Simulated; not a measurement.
The system is Ca2Bi.

```
Bi Ca
1.0
    -2.36000    2.36000    8.27000
     2.36000   -2.36000    8.27000
     2.36000    2.36000   -8.27000
Bi Ca
2 4
Direct
  0.86000 0.86000 0.00000
  0.14000 0.14000 0.00000
  0.66600 0.66600 0.00000
  0.33400 0.33400 0.00000
  0.00000 0.50000 0.50000
  0.50000 0.00000 0.50000
```

* Program: an electronic-structure code
* Task: single point
* Functional: PBE
* Potentials or basis: built-in PAW
* Cutoff: 420 eV (not typed: the program's choice for these potentials)
* k mesh: 8 × 8 × 8
* Occupations: fermi-dirac, width 0.05 eV
* Spin: no spin polarisation

On this cell: pressure 3.3 GPa; largest force 0.477 eV/Å; band gap on the k mesh none (metal or under the smearing width).

The same run follows on a disturbed copy (atoms moved at random, drawn with an rms of 0.05 Å):

```
CELL_PARAMETERS angstrom
-2.36000 2.36000 8.27000
2.36000 -2.36000 8.27000
2.36000 2.36000 -8.27000
ATOMIC_POSITIONS crystal
Bi 0.87413 0.86261 0.01277
Bi 0.14416 0.13775 0.00186
Ca 0.67931 0.67272 0.01738
Ca 0.32691 0.33740 0.00131
Ca 0.01083 0.49189 0.50266
Ca 0.49721 0.00117 0.49817
```

Question: What does the disturbed cell give?

Answer: The energy (extrapolated to zero smearing) moves by -0.4 meV/atom; pressure 3.4 GPa; largest force 0.449 eV/Å; band gap on the k mesh none (metal or under the smearing width).

Forces on the atoms (eV/Å):
```
Bi  -0.007 -0.213 -0.071
Bi   0.040  0.048 -0.124
Ca  -0.068 -0.077  0.437
Ca  -0.050  0.195 -0.287
Ca   0.178 -0.233  0.023
Ca  -0.093  0.280  0.023
```

Stress tensor (GPa, compression positive):
```
 3.28 -0.02  0.05
-0.02  3.27 -0.02
 0.05 -0.02  3.61
```

Caveats: spin-orbit coupling is left out, which moves the levels of the heavy elements.

Time and hardware: of two timed runs behind this (PBE single point; inputs of 6 atoms), the shorter took 20 s of wall time and the longer 2.1 min, on 2 threads of Arm Neoverse V1. Launch command: `dft run input.yaml --threads 2 --pin off --max-ram 5120MiB --backend cpu --events-out ev --progress --plain --runs-dir out`. The hosts were shared, so the times are rough. The program was a development build.
